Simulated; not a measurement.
**MnRh under changes of volume**

One of the cells (13.746 Å³/atom); the others are scaled copies at fixed shape and fractional positions:

```
Rh Mn
1.0
     2.77893    0.00000    0.00000
     0.00000    2.77893    0.00000
     0.00000    0.00000    3.56000
Rh Mn
1 1
Cartesian
  1.3895 1.3895 1.7800
  0.0000 0.0000 0.0000
```

* Program: an electronic-structure code
* Functional: PBEsol
* Potentials or basis: built-in PAW
* Cutoff: 420 eV (not typed: the program's choice for these potentials)
* k mesh: 10 × 10 × 8
* Occupations: fermi-dirac, width 0.05 eV
* Spin: collinear spin, ferromagnetic start
* Starting moments: [0.6, 4.0] μB

```tsv
volume (Å³/atom)	energy over the lowest point (meV/atom)	pressure (GPa)	moment (μB per cell)
12.921	0.00	0.8	2.95
13.196	1.39	-2.7	3.09
13.471	?	?	?
13.746	21.69	-8.9	3.30
14.021	39.48	-11.4	3.39
14.296	61.51	-13.6	3.50
14.571	86.69	-15.4	3.61
```

Question: What does the run at 13.471 Å³/atom give?

Answer: Energy over the lowest point 8.81 meV/atom; pressure -5.9 GPa; moment 3.20 μB per cell.

Worked out: A Birch-Murnaghan fit of order 3 (a polynomial in V^(-2/3)) to the other rows has its minimum at 13.01 Å³/atom with B0 = V·E''(V) = 190 GPa and B' = 5.5 at fixed shape and positions, which overstates the stiffness. It gives 8.81 meV/atom at 13.471 Å³/atom, against the run's 8.81, and -dE/dV = -6.0 GPa, against -5.9. A parabola through the other rows of the moment, of slope 0.401 μB per Å³/atom there, gives 3.19 μB, against the run's 3.20.

Energies are extrapolated to zero smearing.

Caveats: the PAW data sets come from PBE, with cores solved anew for the run's functional, which leaves a small shift of forces and pressure.

Cost: 7 timed runs behind this (PBEsol single point; inputs of 2 atoms) took 9.1 to 34 s of wall time each (median 16 s), on one thread of Intel Xeon at 2.3 GHz. Launch command: `dft run input.yaml --threads 1 --pin off --max-ram 3584MiB --backend cpu --events-out ev --progress --plain --runs-dir out`. The hosts were shared with other jobs. The program was a development build.
